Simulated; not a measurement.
The system is SbAs.

```xyz
2
Lattice="2.0327 1.1736 3.7166 -2.0327 1.1736 3.7166 0.0000 -2.3472 3.7166" Properties=species:S:1:pos:R:3 pbc="T T T"
Sb    0.0000    0.0000    8.5954
As    0.0000    0.0000    2.5544
```

The cell is a database's computed one.

Base run:

```yaml
Program: an electronic-structure code
Functional: r2SCAN
Potentials_or_basis: all-electron LAPW, scalar-relativistic
Cutoff: 251 eV (chosen from the basis error)
Basis_error_allowed: 0.001 eV/atom
k_mesh: 8 × 8 × 8
Occupations: fermi-dirac, width 0.05 eV
Spin: no spin polarisation
```

Its results: pressure -0.2 GPa; largest force 0.067 eV/Å.

Task: The run is repeated on the same cell with these changes: functional from r2SCAN to PBE. What comes out?

Result: Pressure 1.1 GPa; largest force 0.161 eV/Å.

Timing: of two timed runs behind this (inputs of 2 atoms), the shorter took 27 s of wall time and the longer 35 s, on one thread of Arm Neoverse V2. The hosts were shared with other jobs. The program was a development build.
